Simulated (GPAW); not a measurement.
Runs of GPAW 26.7.0 on HgSe. The structure is cubic, space group F-43m (No. 216). The conventional cell has a = 6.078 Å, b = 6.078 Å, c = 6.078 Å, α = 90.00°, β = 90.00°, γ = 90.00°. Hg (site symmetry -43m) has 4 Se at 2.63 Å as nearest neighbours. Se (site symmetry -43m) is surrounded by 4 Hg at 2.63 Å. 

| task | level | potentials or basis | spin | cell | k mesh | maxiter | band path | band points | spin axis theta (degrees) | spin axis phi (degrees) | other keys | mesh quality | gap on the mesh (eV) | pressure (GPa) |
| --- | --- | --- | --- | --- | --- | --- | --- | --- | --- | --- | --- | --- | --- | --- |
| band structure | LDA | the program's PAW data sets (release 1.2.1) made for this functional, pw | off | as given | 8 × 8 × 8 | 150 | GXWKGLUWLK,UX | 80 | - | - | - | not flagged | - | -0.1 |
| band structure | PBE | GPAW PAW data sets (gpaw-data 1.2.1), pw | SOC, no magnetisation | as given | 6 × 6 × 6 | 150 | GXWKGLUWLK,UX | 100 | 0 | 0 | - | not flagged | - | 5.1 |
| band structure | LDA | PAW data sets generated in the run's folder for this functional, pw | off | as given | 6 × 6 × 6 | 150 | GXWKGLUWLK,UX | 60 | - | - | - | not flagged | - | -0.1 |
| relaxation of cell and atoms | LDA | the program's PAW data sets (release 1.2.1) made for this functional, pw | off | relaxed | 8 × 8 × 8 | 150 | - | - | - | - | - | not flagged | none | -0.1 |
| single point | PBE | GPAW PAW data sets (gpaw-data 1.2.1), pw | off | as given | 4 × 4 × 4 | 60 | - | - | - | - | several, not listed | coarse | none | 5.4 |
| relaxation of cell and atoms | PBE | GPAW PAW data sets (gpaw-data 1.2.1), pw | off | relaxed to 2 GPa | 8 × 8 × 8 | 150 | - | - | - | - | - | not flagged | none | 2.0 |
| band structure | revPBE | the program's PAW data sets (release 1.2.1) made for this functional, pw | off | as given | 8 × 8 × 8 | 150 | GXWKGLUWLK,UX | 60 | - | - | - | not flagged | - | 6.6 |
| band structure | BLYP | PAW data sets generated in the run's folder for this functional, pw | off | as given | 8 × 8 × 8 | 150 | GXWKGLUWLK,UX | 100 | - | - | - | not flagged | - | (a) |

Alike in all rows: cutoff (eV) 600; smearing fermi-dirac 0.05 eV.

Task: Estimate the missing entries.

Result: (a) 8.6.

Caveats: some runs use coarse meshes; spin-orbit coupling is left out, which moves the levels of the heavy elements (some runs); the real-space grid changes only in steps as the cell moves (some runs); spin-orbit coupling was added after a scalar SCF, so levels and gaps hold it while energy, forces, pressure and moments don't (some runs); this program's spin-orbit splittings come out too wide for heavy elements (some runs); the relaxation stopped at its first step, so nothing moved (some runs).

A k mesh can miss the band edges, and rows without SOC leave out spin-orbit coupling on Hg, Se.

A gap of «none» marks a metal or a gap under the smearing width.

Wall-clock times with 2 atoms in the input: PBE single point, 6.7 s; LDA cell relaxation, 14 s; LDA band structure (2 runs), 21 to 44 s each; revPBE band structure, 37 s; PBE band structure, 47 s; PBE cell relaxation, 53 s; BLYP band structure, 62 s. They ran on one thread of various Arm Neoverse and Intel Xeon processors. The times give a sense of scale, and aren't a controlled comparison. The hosts were shared with other jobs.
